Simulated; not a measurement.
The following input was run with an electronic-structure code.

```yaml
crystal:
  lattice:
    - [4.5152900626, 0.0, 0.0]
    - [-2.2576450313, 3.9103558997, 0.0]
    - [0.0, 0.0, 23.3963809492]
  atoms:
    - { symbol: Ti, position: [0.0, 0.0, 0.3205623988] }
    - { symbol: Ti, position: [0.3333333333, 0.6666666667, 0.3803749325] }
    - { symbol: Ti, position: [0.6666666667, 0.3333333333, 0.3803749325] }
    - { symbol: Ti, position: [0.0, 0.0, 0.4401874663] }
    - { symbol: Ti, position: [0.3333333333, 0.6666666667, 0.5] }
    - { symbol: Ti, position: [0.6666666667, 0.3333333333, 0.5] }
    - { symbol: Ti, position: [0.0, 0.0, 0.5598125337] }
    - { symbol: Ti, position: [0.3333333333, 0.6666666667, 0.6196250675] }
    - { symbol: Ti, position: [0.6666666667, 0.3333333333, 0.6196250675] }
    - { symbol: Ti, position: [0.0, 0.0, 0.6794376012] }
basis:
  ecutwfc: 420
kpoints:
  mp_grid: { grid: [9, 9, 1] }
hamiltonian:
  xc: pbesol
scf:
  occupations: { method: gaussian, width: 0.1 }
  max_iter: 2
output:
  forces: true
  stress: true
  eigenvalues: true
efield:
  axis: 3
  dipole_correction: true
  ramp_width: 0.04
```

Command:
```bash
dft run input.yaml --threads 1 --pin off --max-ram 3072MiB --backend cpu --events-out ev --progress --plain --runs-dir out
```

These are results of DFT PBEsol, scalar-relativistic, plane waves, PAW, not measurements.

Abridged output (final results; tables in files aren't shown):

```
WARN: efield: at this solve's end the planar-averaged density reaches -1.68e-5 e/Å³ inside the ramp window [0.9373, 0.0627] (bound 1e-5 e/Å³); by the running means of the window's planes the mean density over a ramp is at most 1.32e-5 e/Å³, which is held to the bound (the quickstart, § The vacuum guard, A window that rings); the window's nearer edge stands 6.03 Å from this solve's nearest atom along the axis. Its work functions, free energy, forces, stress, dipole, levels and responses can be off, and this figure does not tell by how much. A short vacuum, a low `basis.ecutwfc` or `basis.ecutrho_ratio` and negative occupations (`scf.occupations.method`) can put density there. See the manual's ...
Error: did not converge after 2 iterations: dr2 = 4.41e0 (threshold 1.00e-7), under the density mixer `msr1`, which `scf.mixing.algorithm: auto` chose by the deck's other keys (type `scf.mixing.algorithm: msr1` to keep it); raise `scf.max_iter`, which need not help a stalled SCF, or adjust the mixing (`scf.mixing`) or, under a smearing, its width (`scf.occupations.width`, in either direction: another width is another result); this SCF holds its density and magnetisation to the symmetry operations that it keeps, and cannot end on a state that breaks one of them: if the state sought breaks one, re-run with `crystal.symmetry.detect: false`, without `crystal.symmetry.time_reversal: true`, on a n ...
```

The calculation stopped without meeting its thresholds.

Of two timed runs behind this (inputs of 3 to 10 atoms; 1 unconverged or failed), the shorter lasted 24 s of wall time and the longer 30 s, on one thread of Intel Xeon 6975P-C (Granite Rapids), where recorded. Some hosts were shared, and the program was a development build.
